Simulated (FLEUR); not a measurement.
**Sn: equation of state with PBE**

Crystal: Sn.

```
Sn
1.0
     0.00000    3.23334    3.23334
     3.23334    0.00000    3.23334
     3.23334    3.23334    0.00000
Sn
2
Direct
  0.75000 0.75000 0.75000
  0.50000 0.50000 0.50000
```

This isn't the form of Sn at room conditions, which is tetragonal (white tin).

- Program: FLEUR MaX-R8.1 (later development tree)
- Task: equation of state
- Functional: PBE
- Potentials or basis: all-electron
- Basis: FLAPW
- Kmax: 4.12 1/bohr
- k mesh: 7 × 7 × 7
- Occupations: fermi-dirac, width 0.05 eV
- Spin: no spin polarisation

| Quantity | Value |
| --- | --- |
| Equilibrium volume | 36.87 Å³/atom (rough: see the caveat) |
| Bulk modulus | 35 GPa (rough) |

Energy against volume, from the lowest point:
| volume (Å³/atom) | energy (meV/atom) |
| --- | --- |
| 31.775 | 101.11 |
| 32.451 | 71.81 |
| 33.803 | 30.02 |
| 35.155 | 6.12 |
| 35.831 | 0.00 |

Caveat: the minimum lies near or beyond the end of the volumes run.
